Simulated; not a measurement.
# MnAu (P4/mmm): a series of runs, part 2 of 2

The steps go on from the part before.

## 3. Single point, PBEsol, collinear spin, ferromagnetic start

Contents of input.yaml:

```yaml
crystal:
  lattice:
    - [3.188725, 0.0, 0.0]
    - [0.0, 3.188725, 0.0]
    - [0.0, 0.0, 3.309863]
  atoms:
    - { symbol: Au, position: [0.0, 0.0, 0.0] }
    - { symbol: Mn, position: [0.5, 0.5, 0.5], spin: 1.0 }
hamiltonian:
  xc: pbesol
  pseudopotentials: { kind: paw }
magnetization:
  spin_polarized: true
  initial_magnetization: 1.0
  spin_locking: { lock_magnetization: hard }
kpoints:
  mp_grid: { grid: [7, 7, 7] }
scf:
  occupations: { method: fermi_dirac, width: 0.05 }
  lower_state_search: "off"
output:
  forces: true
  stress: true
  eigenvalues: true
  write_density: true
  write_potential: true
  elf: true
  volumetric_format: npy
```

Potentials or basis: built-in PAW.

Run with:

```sh
$ dft run input.yaml --threads 2 --pin off --max-ram 5632MiB --backend cpu --events-out ev --progress --plain --runs-dir out
```

Run time: 5.5 s. Hardware: 2 threads of Arm Neoverse V1, shared host; peak memory 0.33 GiB.

The run converged. Its results:

| Property | Result |
| --- | --- |
| Free energy | -16874.1607 eV |
| Pressure | -23.7 GPa |
| Net moment | 1.00 μB per cell |
| Absolute moment | 1.22 μB per cell |
| Site moments | Au -0.04; Mn +1.09 μB |

Stress tensor (GPa, compression positive):
```
-25.64   0.00   0.00
  0.00 -25.64   0.00
  0.00   0.00 -19.84
```

Caveat: the total moment is fixed, so each spin has its own Fermi level; the PAW data sets come from PBE, with cores solved anew for the run's functional, which leaves a small shift of forces and pressure; the thresholds are loose for stress. The run has no spin-orbit coupling, so splittings on Au are missing.

## 4. Single point, PBEsol, collinear spin, ferromagnetic start

input.yaml, as its differences from that of step 3:

```diff
@@ -7,3 +7,3 @@
     - { symbol: Au, position: [0.0, 0.0, 0.0] }
-    - { symbol: Mn, position: [0.5, 0.5, 0.5], spin: 1.0 }
+    - { symbol: Mn, position: [0.5, 0.5, 0.5], spin: 2.0 }
 hamiltonian:
@@ -13,3 +13,3 @@
   spin_polarized: true
-  initial_magnetization: 1.0
+  initial_magnetization: 2.0
   spin_locking: { lock_magnetization: hard }
```

Potentials or basis: built-in PAW.

Run with:

```sh
$ dft run input.yaml --threads 2 --pin off --max-ram 5632MiB --backend cpu --events-out ev --progress --plain --runs-dir out
```

The program printed:

```text
Warning: output.stress: scf.convergence.dr2_threshold = 1e-7 eV (the SCF's general default) is looser than the 2e-10 eV advised for a printed stress (1e-10 eV for each atom of the cell: 2). What an SCF threshold leaves in a stress goes as its square root, and in the free energy as the threshold itself, and one threshold admits the most on a small cell: of the crystals measured, under no hybrid functional and no lock of the moments, on runs that ended without the residual-converged pass, on stresses that held no estimate of that error, the worst erred by over 100 MPa in a component at 1e-7 eV an atom and by under 5 at 1e-10. Set scf.convergence.dr2_threshold to 2e-10 eV or tighter. The threshold is an SCF's pass mark: one that does not reach it within its budget of iterations ends unconverged, or closes short of it on a stop that the run arms, and scf.convergence.dr2_threshold's page says what that costs each kind of run
Warning: RAYON_NUM_THREADS=2 ignored (pool sized by the plan → 2); use --threads N
Engine: dft, aarch64-unknown-linux-gnu
Pseudopotentials: kind: paw
Pseudopotential: Au, paw, valence charge 19, recommended cutoff 420 eV (normal), Au.paw
Pseudopotential: Mn, paw, valence charge 15, recommended cutoff 420 eV (normal), Mn.paw
Functional definition: PBEsol
  exchange = pbesol_x
  correlation = pbesol_c
Crystal: 2 atoms, lattice volume = 33.655 Å³
Basis set: ecut = 420 eV, 675 PW (Γ), exchange–correlation on 48×48×48 points (8 copies of the dense FFT grid, shifted against one another)
Bands: 22, of which v1, the nominal top of the filled ones, is band 17 counted from 1 (16 counted from 0)
Symmetry: 16 space group operations
Space group: P4/mmm (ITA 123), of the structure as read, at distance tolerance 3.2e-5 Å
Magnetic group: BNS 123.339 (UNI 999), of the structure as read, at distance tolerance 3.2e-5 Å
k-points: 40 of 343
Non-local potential: Au, projectors of the file, l = 0: 3, l = 1: 2, l = 2: 2, l = 3: 1
Non-local potential: Mn, projectors of the file, l = 0: 3, l = 1: 2, l = 2: 3, l = 3: 1
PAW form: soft (Blöchl's): semilocal exchange-correlation on the pseudo side does not see the compensation charge
PAW frozen core: Au, regenerated for the run's functional, and the local potential with it (the file was generated under x = pbe(κ = 0.804, μ = 0.2195149727645171), c = pbe(β = 0.06672455060314922))
PAW frozen core: Mn, regenerated for the run's functional, and the local potential with it (the file was generated under x = pbe(κ = 0.804, μ = 0.2195149727645171), c = pbe(β = 0.06672455060314922))
PAW one-centre angular grid: Au, 590 points (default); XC on 64 Gauss nodes
PAW one-centre angular grid: Mn, 590 points (default); XC on 64 Gauss nodes
Initial density: superposition of atomic densities (chi_scale 0.1, normalization cell, long waves kept (reshape's long-wave potential 0.00 eV rms))
Starting moments: Σ|m| = 2 μB on 1 of 2 sites
Initial wavefunctions: pseudopotential atomic-orbital guess
Functional: x = pbesol(κ = 0.804, μ = 0.12345679012345678), c = pbesol(β = 0.046)
SCF iter   1: F=—  HF=-16897.774813 eV  |F-HF|=—  |Δ(HF+E_count)|=         —  Δρ=4.98e-1 (↑2.81e-1 ↓4.98e-1)  dr2=2.87e2  dr2_m=3.70e0  M=2.000 μB ∫|m|=2.000 μB  β_m=0.30  ethr=3.10e-3  ⟨swp⟩=4.3  Hψ=6409  notcnv=0
[... 20 lines left out ...]
Stability checked in part: among states of this total moment the steps that led to this state did not find it unstable. No probe was made; neither looks for a lower state of another moment (fixed_total_moment; see scf.lower_state_search)
Magnetization: 2.0000 μB (18.0000 up, 16.0000 down)
Absolute magnetization: 2.3685 μB (∫|ρ↑−ρ↓|, with the PAW one-centre terms)
Spin contamination: 0.1255 ħ² per cell (⟨S²⟩ above its minimum at these occupations)
Per-site moments (μB) at R_I (Å): [(-0.07774321402131999, 1.1537310003580281), (2.1566004372608605, 1.1537310003580281)]
Free energy (F): -16874.539345 eV
Harris-Foulkes:  -16874.539345 eV  (|F-HF|=8.83e-9)
Internal energy: -16874.498101 eV  (E = F + TS)
E sigma→0 (E₀):  -16874.518723 eV
Entropy (-TS):   -0.041244 eV (-20.622 meV/atom)
Fermi energy:    16.164811 (↑ 15.663641, ↓ 16.665981) eV
--- Per-component energies (eV) ---
  E_band       = -502.394036
  E_kinetic    = 903.271663
  E_local      = -3751.087188  (includes V_loc(G=0)·N_el)
  E_nonlocal   = 321.954918
  E_hartree    = 1551.352325
  E_xc         = -336.867946
  E_vxc        = -416.252893  (∫ρ·V_xc dr)
  E_paw        = -10836.656737  (= ΣΔE_a)
  E_vpaw       = -662.987970  (= ΣTr[D̂ρ^β])
  E_aug_tail   = 0.001424  (compensation charges beyond the density's cutoff)
  E_ewald      = -4726.945689
  E_core_change = 0.479129  (= ΣΔE_core)
  E_smearing   = -0.041244  (= −TS)
  E_closure    = -0.000000  (closes the sum)
  Σ components = -16874.539345   (vs F -16874.539345, Δ=0.00e0)
--- Forces (eV/Å), atoms counted from 1 ---
  atom   1  Au    -0.00000000    -0.00000000     0.00000000
  atom   2  Mn     0.00000000     0.00000000     0.00000000
  max |Σ_I F_I| component: 3.55e-30 eV/Å
--- Stress (GPa, compression-positive) ---
      -22.191057       0.000000       0.000000
        0.000000     -22.191057       0.000000
        0.000000       0.000000     -17.789847
  P = ⅓ Tr σ = -20.7240 GPa (-207.240 kbar)
--- Band table (eV; the first three rows and the last of 80) ---
  k-point 0 ↑: bands = ["-89.3765", "-63.6425", "-40.7393", "-40.7115", "-40.7115", "-32.6013", "-32.4371", "-32.4371", "7.7978", "10.6707", "10.7102", "12.4907", "12.4907", "12.6443", "14.9148", "15.0352", "15.7506", "15.8622", "15.8622", "22.3306", "23.4183", "23.4183"]
  k-point 1 ↑: bands = ["-89.3764", "-63.6423", "-40.7430", "-40.7112", "-40.7112", "-32.6048", "-32.4370", "-32.4370", "8.1206", "10.8064", "10.8386", "12.4506", "12.4506", "12.7071", "14.9052", "14.9389", "15.6290", "15.6290", "15.6693", "20.5248", "24.0906", "24.0906"]
  k-point 2 ↑: bands = ["-89.3763", "-63.6419", "-40.7514", "-40.7104", "-40.7104", "-32.6126", "-32.4369", "-32.4369", "8.9882", "11.0482", "11.2894", "12.3605", "12.3605", "12.8620", "14.5866", "14.9355", "15.1840", "15.1840", "15.4728", "17.7566", "25.8197", "25.8197"]
  k-point 39 ↓: bands = ["-89.3844", "-61.2952", "-40.7608", "-40.7511", "-40.7511", "-30.2390", "-30.2388", "-30.1677", "10.9904", "11.0973", "11.1352", "13.3075", "13.4169", "14.5548", "15.3549", "15.3586", "17.7011", "17.9363", "19.7958", "21.5623", "22.4431", "22.5773"]
```

Wall time 4.6 s (2 threads of Arm Neoverse V1, shared host); peak memory 0.33 GiB.

What came out:

| Item | Value |
| --- | --- |
| Free energy | -16874.5393 eV |
| Pressure | -20.7 GPa |
| Net moment | 2.00 μB per cell |
| Absolute moment | 2.37 μB per cell |
| Site moments | Au -0.08; Mn +2.16 μB |

Stress tensor (GPa, compression positive):
```
-22.19   0.00   0.00
  0.00 -22.19   0.00
  0.00   0.00 -17.79
```

Caveat: the total moment is fixed, so each spin has its own Fermi level; the PAW data sets come from PBE, with cores solved anew for the run's functional, which leaves a small shift of forces and pressure; the thresholds are loose for stress.

## 5. Single point, PBEsol, collinear spin, ferromagnetic start

input.yaml, as its differences from that of step 4:

```diff
@@ -7,3 +7,3 @@
     - { symbol: Au, position: [0.0, 0.0, 0.0] }
-    - { symbol: Mn, position: [0.5, 0.5, 0.5], spin: 2.0 }
+    - { symbol: Mn, position: [0.5, 0.5, 0.5], spin: 3.0 }
 hamiltonian:
@@ -13,3 +13,3 @@
   spin_polarized: true
-  initial_magnetization: 2.0
+  initial_magnetization: 3.0
   spin_locking: { lock_magnetization: hard }
```

Run with:

```sh
$ dft run input.yaml --threads 2 --pin off --max-ram 5632MiB --backend cpu --events-out ev --progress --plain --runs-dir out
```

Run time: 4.2 s. Hardware: 2 threads of Arm Neoverse V1, shared host; peak memory 0.33 GiB.

It converged, with:

- Free energy: -16875.1445 eV
- Pressure: -15.3 GPa
- Net moment: 3.00 μB per cell
- Absolute moment: 3.41 μB per cell
- Site moments: Au -0.06; Mn +3.13 μB

Stress tensor (GPa, compression positive):
```
-15.49   0.00   0.00
  0.00 -15.49   0.00
  0.00   0.00 -14.80
```

Caveat: the total moment is fixed, so each spin has its own Fermi level; the PAW data sets come from PBE, with cores solved anew for the run's functional, which leaves a small shift of forces and pressure; the thresholds are loose for stress. The run has no spin-orbit coupling, so splittings on Au are missing.

## 6. Overview

| spin | fixed moment (μB) | pressure (GPa) | moment (μB) |
| --- | --- | --- | --- |
| collinear, program default start | 0.0 | -26.1 | 0.00 |
| collinear, ferromagnetic start | 1.0 | -23.7 | 1.00 |
| collinear, ferromagnetic start | 2.0 | -20.7 | 2.00 |
| collinear, ferromagnetic start | 3.0 | -15.3 | 3.00 |

Alike in all rows: task single point; level PBEsol; potentials or basis built-in PAW; cell as given; k mesh 7 × 7 × 7; cutoff (eV) 420; smearing fermi-dirac 0.05 eV.

Caveats: the total moment is fixed, so each spin has its own Fermi level; the PAW data sets come from PBE, with cores solved anew for the run's functional, which leaves a small shift of forces and pressure; the thresholds are loose for stress.

Total energies depend on the potentials used, so only differences within one code and one set of settings carry meaning.
